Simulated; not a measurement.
## Structures of TiPt3: which is lowest?

Plane-wave DFT with scalar-relativistic PAW potentials, cutoff 420 eV, Γ-centred meshes chosen by cell and gap, Gaussian smearing with energies taken to zero width. Every cell was relaxed (cell and atoms) in a run of its own, within the symmetry of its start. Functional: PBE.

Relaxed structures (starts from databases or built by putting these elements on another compound's sites):
A. Pm-3n, 8 atoms in the computed cell, a = 5.045 Å; sites (symmetry × multiplicity) Ti m-3. × 2, Pt -4m.2 × 6; start: built
B. Fm-3m, 4 atoms in the computed cell, a = 6.322 Å; sites (symmetry × multiplicity) Ti m-3m × 4, Pt -43m × 8 + m-3m × 4; start: built
C. Pm-3m, 4 atoms in the computed cell, a = 3.948 Å; sites (symmetry × multiplicity) Ti m-3m × 1, Pt 4/mm.m × 3; start: database

Problem. Rank them by energy. Could pressure change the order?

Solution.
```tsv
structure	group	E − E(lowest) (meV/atom)	V (Å³/atom)	gap on mesh (eV)
C	Pm-3m	0.0	15.38	0.00
A	Pm-3n	265	16.05	0.00
B	Fm-3m	287	15.79	0.00
```

C is lowest, 265 meV/atom under A. The lowest is also the densest of these, so pressure wouldn't bring one of the others in at first order. Other structures may lie lower than all of these, and vibrations aren't counted.

Spin-orbit coupling is left out, which matters for the bands of heavy elements.

Time and hardware: 3 timed runs behind this (PBE cell relaxation; inputs of 4 to 8 atoms) took 21 to 84 s of wall time each, on one thread of various Arm Neoverse and Intel Xeon processors. Launch command: `dft run input.yaml --threads 1 --pin off --max-ram 2560MiB --backend cpu --events-out ev --progress --plain --runs-dir out`. The hosts were shared, so the times are rough. The program was a development build.
